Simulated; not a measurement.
All numbers below come from an electronic-structure code, DFT PBE, scalar-relativistic, plane waves, PAW. All cells share a 420 eV cutoff and Γ-centred k meshes spaced at most about 0.3 Å⁻¹ (2π included). No spin polarisation.

All energies are static (0 K, no zero-point motion).

Two relaxed structures of CdI₂:

A.

```yaml
crystal:
  lattice:
    - [2.16553, 1.25027, 7.83655]
    - [-2.16553, 1.25027, 7.83655]
    - [0.00000, -2.50054, 7.83655]
  atoms:
    - { symbol: Cd, position: [0.00000, 0.00000, 0.00000] }
    - { symbol: I, position: [0.73974, 0.73974, 0.73974] }
    - { symbol: I, position: [0.26027, 0.26027, 0.26027] }
```

B.

```yaml
crystal:
  lattice:
    - [4.32979, 0.00000, 0.00000]
    - [-2.16489, 3.74971, 0.00000]
    - [0.00000, 0.00000, 7.80110]
  atoms:
    - { symbol: Cd, position: [0.00000, 0.00000, 0.00000] }
    - { symbol: I, position: [0.33333, 0.66667, 0.22031] }
    - { symbol: I, position: [0.66667, 0.33333, 0.77969] }
```

**Question.** Which is lower in energy, and by how much?

**Answer.** They are level within the accuracy (under 1 meV/atom apart). A has the cadmium chloride type, space group R-3m (No. 166), 42.4 Å³/atom and a gap of 2.36 eV on its mesh; B has the cadmium iodide type, space group P-3m1 (No. 164), 42.2 Å³/atom and a gap of 2.47 eV. In A, Cd is surrounded by 6 I at 3.03 Å; I has 3 Cd at 3.03 Å. In B, around Cd lie 6 I at 3.03 Å; I is surrounded by 3 Cd at 3.03 Å. Origin: A, invented; B, reached from a Materials Project cell. Shaken at random and relaxed again, A came back. Checks on A: phonons real on a 2×2×2 q mesh, imaginary between its points (to 12i cm⁻¹, which can come from the interpolation).

Weakly bound directions are ill-defined at this level, which has no dispersion term (R-3m, P-3m1), and this can change margins and order among such cells. Spin–orbit coupling, which can matter for I, is left out. Kohn–Sham gaps at this level usually fall short of measured ones. The missing spin–orbit coupling can work the other way here. Cells without such a test can be saddle points.
